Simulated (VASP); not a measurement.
A calculation with VASP 6.6.1 of KNbO3 (native input, structure from a POSCAR):

Contents of INCAR:

```
ALGO = Normal
EDIFF = 1E-6
ENCUT = 520
GGA = PE
ISIF = 2
ISMEAR = 0
LASPH = True
LCHARG = False
LREAL = False
LWAVE = False
NELM = 80
PREC = Accurate
SIGMA = 0.02
```

File KPOINTS:

```
k-points
0
Gamma
  7 7 7
```

POSCAR

```
KNbO3
1.0
    3.9960000000      0.0000000000      0.0000000000
    0.0000000000      3.9960000000      0.0000000000
    0.0000000000      0.0000000000      4.0630000000
Nb K O
1 1 3
Cartesian
    1.9980000000      1.9980000000      2.0315000000
    0.0000000000      0.0000000000      0.0731340000
    0.0000000000      1.9980000000      2.1940200000
    1.9980000000      0.0000000000      2.1940200000
    1.9980000000      1.9980000000      0.1787720000
```

Potentials or basis: VASP PAW PBE potentials, release 54 (Nb_sv, K_sv, O).

Command:

```sh
$ cat potpaw_PBE.54/Nb_sv/POTCAR potpaw_PBE.54/K_sv/POTCAR potpaw_PBE.54/O/POTCAR > POTCAR
$ mpirun -np 1 vasp_std > vasp.out
```

Measurements of this composition are mostly on another form, of space group No. 38.

**Question.** Write the same calculation in another form: ASE script, Cartesian positions.

**Answer.** As run:

File run.py:

```python
from ase.calculators.vasp import Vasp
from ase.dft.bandgap import bandgap
from ase.io import read

atoms = read('KNbO3.xyz')
calc = Vasp(
    directory='calc',
    xc='pbe',
    pp='PBE',
    setups='recommended',
    pp_version='54',
    prec='Accurate',
    encut=520,
    ediff=1e-06,
    ismear=0,
    sigma=0.02,
    lreal=False,
    lasph=True,
    nelm=100,
    algo='Normal',
    isif=2,
    lwave=False,
    lcharg=False,
    kpts=[7, 7, 7],
    gamma=True,
    nbands=28,
)
atoms.calc = calc

print('energy (eV):', atoms.get_potential_energy())
print('free energy (eV):', atoms.get_potential_energy(force_consistent=True))
print('forces (eV/A):')
print(atoms.get_forces())
print('stress (eV/A^3, Voigt):', atoms.get_stress())
print('Fermi level (eV):', calc.get_fermi_level())
gap, top, bottom = bandgap(calc)
print('band gap (eV):', gap, 'from (spin, k, band)', top, 'to', bottom)
```

Contents of KNbO3.xyz:

```xyz
5
Lattice="3.9960000000 0.0000000000 0.0000000000 0.0000000000 3.9960000000 0.0000000000 0.0000000000 0.0000000000 4.0630000000" Properties=species:S:1:pos:R:3 pbc="T T T"
Nb     1.9980000000      1.9980000000      2.0315000000
K      0.0000000000      0.0000000000      0.0731340000
O      0.0000000000      1.9980000000      2.1940200000
O      1.9980000000      0.0000000000      2.1940200000
O      1.9980000000      1.9980000000      0.1787720000
```

Potentials or basis: VASP PAW PBE potentials, release 54 (Nb_sv, K_sv, O).

Launch:

```bash
$ python run.py
```

Both were run:

|  | native input, structure from a POSCAR | ASE script, Cartesian positions |
| --- | --- | --- |
| Pressure | 3.2 GPa | 3.2 GPa |
| Largest force | 0.189 eV/Å | 0.189 eV/Å |
| Band gap on the k mesh | 1.66 eV, indirect (least direct gap 2.43 eV) | 1.66 eV, indirect (least direct gap 2.43 eV) |

Keys that steer only the numerical path or the files written may differ.

Caveat: an odd mesh through Γ misses points on the zone boundary, where band edges often lie.

Cost: of two timed runs behind this (PBE single point; inputs of 5 atoms), the shorter needed 2.2 min of wall time and the longer 2.9 min, on one MPI rank of AMD EPYC 7571. The hosts were shared, so the times are rough.
